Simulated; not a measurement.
Crystal: VS2.

```
V S
1.0
     3.26967    0.00000    0.00000
    -1.63483    2.83161    0.00000
     0.00000    0.00000    5.93307
V S
1 2
Direct
  0.00000 0.00000 0.00000
  0.33333 0.66667 0.23938
  0.66667 0.33333 0.76062
```

The cell is a database's computed one.

| Quantity | Value |
| --- | --- |
| Program | unnamed code |
| Task | relaxation of cell and atoms |
| Functional | BLYP |
| Potentials or basis | built-in PAW |
| Cutoff | 420 eV (not typed: the program's choice for these potentials) |
| k mesh | 7 × 7 × 4 |
| Occupations | fermi-dirac, width 0.05 eV |
| Spin | collinear spin, ferromagnetic start |
| Starting moments | [2.0, 0.0, 0.0] μB |

At the start: volume 18.31 Å³/atom.

Task: How do energy, volume and symmetry change on relaxing?

Result: It ends after 28 steps and the volume is 27.79 Å³/atom (+51.8 %); space group P-3m1 (No. 164, to 0.05 Å); moment 0.72 μB per cell.

The path:
```tsv
step	energy change (eV)	largest force (eV/Å)	volume (Å³)
1	0.0000	0.4126	54.93
2	-0.0550	0.1663	58.74
3	-0.0701	0.0478	60.86
4	-0.0739	0.0169	62.79
5	-0.0741	0.0015	62.86
6	-0.0825	0.0018	62.86
7	-0.0864	0.0117	64.22
8	-0.0909	0.0374	66.93
9	-0.0917	0.0064	68.37
10	-0.0916	0.0186	68.85
11	-0.0916	0.0005	68.79
12	-0.0952	0.0002	68.79
13	-0.0970	0.0050	70.46
14	-0.0983	0.0458	73.26
15	-0.0985	0.0072	73.64
16	-0.0983	0.0129	74.72
17	-0.0984	0.0049	74.42
18	-0.0985	0.0002	74.27
19	-0.1007	0.0002	74.27
20	-0.1017	0.0065	75.88
21	-0.1022	0.0391	78.62
22	-0.1023	0.0006	78.87
23	-0.1036	0.0006	78.87
24	-0.1042	0.0315	81.61
25	-0.1041	0.0332	83.67
26	-0.1043	0.0105	83.24
27	-0.1043	0.0002	83.38
28	-0.1053	0.0003	83.38
```

Final structure:
```
CELL_PARAMETERS angstrom
3.29899 0.00000 0.00000
-1.64949 2.85701 0.00000
0.00000 0.00000 8.84660
ATOMIC_POSITIONS crystal
V 0.00000 0.00000 0.00000
S 0.33333 0.66667 0.16404
S 0.66667 0.33333 0.83596
```

Caveat: the volume moved by over 15 %; the plane-wave basis is chosen anew once the cell has moved, so the energies of steps on either side of that aren't comparable; this functional lacks dispersion, which binds the layers, so the pressure and a relaxed spacing across them are unreliable, and here the layers came unbound; the PAW data sets come from PBE, with cores solved anew for the run's functional, which leaves a small shift of forces and pressure.

Timing: the BLYP cell relaxation behind this (3 atoms in its input) took 77 s (wall time) on 2 threads of Arm Neoverse V2, with a peak memory of 0.41 GiB. Launch command: `dft run input.yaml --threads 2 --pin off --max-ram 5632MiB --backend cpu --events-out ev --progress --plain --runs-dir out`. The host was shared, and the program was a development build.
